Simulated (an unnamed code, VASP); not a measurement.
One calculation of AlPt, two programs

```
Pt Al
1.0
     3.09155    0.00000    0.00000
     0.00000    3.09155    0.00000
     0.00000    0.00000    3.09155
Pt Al
1 1
Cartesian
  1.5458 1.5458 1.5458
  0.0000 0.0000 0.0000
```

Measurements of this composition are mostly on another form, of space group No. 198.

Alike in both runs: task single point; functional PBE; k mesh 9 × 9 × 9; occupations fermi-dirac, width 0.05 eV; no spin polarisation.

|  | VASP | unnamed code |
| --- | --- | --- |
| version | VASP 6.6.1 | unnamed code |
| potentials or method | VASP PAW PBE potentials, release 64 (Pt, Al) | unnamed-code PAW |
| plane-wave cutoff (eV) | 520 | 420 |
| valence electrons in the cell | 13 | 21 |

|  | VASP | unnamed code | unnamed code less VASP |
| --- | --- | --- | --- |
| gap on the k mesh at the Fermi level (eV) | none | none | - |
| pressure (GPa) | -0.4 | -0.3 | +0.17 |

A gap of «none» marks a metal or a gap that the smearing closes. The two sets of potentials don't hold the same shells in valence.

Spin-orbit coupling is left out, which matters for the levels of Pt.

How long it took:

|  | VASP | unnamed code |
| --- | --- | --- |
| wall time | not given | 1 s |
| run on | 1 core | 2 threads |
| processor | AMD EPYC 9R45 (Zen 5) | Intel Xeon at 2.7 GHz |
| launch command | `mpirun -np 1 vasp_std > vasp.out` | `dft run input.yaml --threads 2 --pin off --max-ram 5120MiB --backend cpu --events-out ev --progress --plain --runs-dir out` |

Each run was timed once on a host shared with other jobs, which can slow it. A time includes anything else that the run computed. The unnamed code was a development build. These times show the scale of the cost.
